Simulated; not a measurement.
YSi:

```
CELL_PARAMETERS angstrom
2.14330 -5.28377 0.00000
2.14330 5.28377 0.00000
0.00000 0.00000 3.83365
ATOMIC_POSITIONS crystal
Y 0.85937 0.14063 0.25000
Y 0.14063 0.85937 0.75000
Si 0.57552 0.42448 0.25000
Si 0.42448 0.57552 0.75000
```

The cell is a database's computed one.

Program: an electronic-structure code. Alike in all runs: potentials or basis built-in PAW; cell as given; k mesh 7 × 7 × 7; smearing fermi-dirac 0.05 eV.

**Question.** Order these runs on this cell by their pressure, lowest first.
A. level r2SCAN+U; spin off; U Y d U = 8 eV; cutoff (eV) 500; points for each segment of the path 14; hubbard projectors ortho-atomic (the default); double counting fll (the default)
B. level LDA; spin off; cutoff (eV) 420
C. level PBEsol+U; spin off; U Y d U = 8 eV; cutoff (eV) 420; points for each segment of the path 14; hubbard projectors ortho-atomic (the default); double counting fll (the default)
D. level PBEsol; spin SOC, no magnetisation; cutoff (eV) 420; points for each segment of the path 14
E. level r2SCAN; spin SOC, no magnetisation; cutoff (eV) 500; points for each segment of the path 14

**Answer.** B (-4.8 GPa), D (-2.7 GPa), E (0.1 GPa), C (9.6 GPa), A (12.3 GPa).

Caveats: the PAW data sets come from PBE, with cores solved anew for the run's functional, which leaves a small shift of forces and pressure; U without spin polarisation on a metal has little footing (some runs); the U is typed as a test and isn't derived for this compound (some runs).

Not every run made on this cell is shown here.

Run times: 5 timed runs behind this (inputs of 4 atoms) took 23 s to 3.5 min of wall time each (median 44 s), on 2 threads of various AMD EPYC, Arm Neoverse and Intel Xeon processors. Of these: PBEsol+U band structure, 23 s; r2SCAN+U band structure, 44 s; PBEsol band structure with spin-orbit coupling, 46 s; r2SCAN band structure with spin-orbit coupling, 3.5 min. Each time covers all that its run computed. The hosts were shared, and the program was a development build.
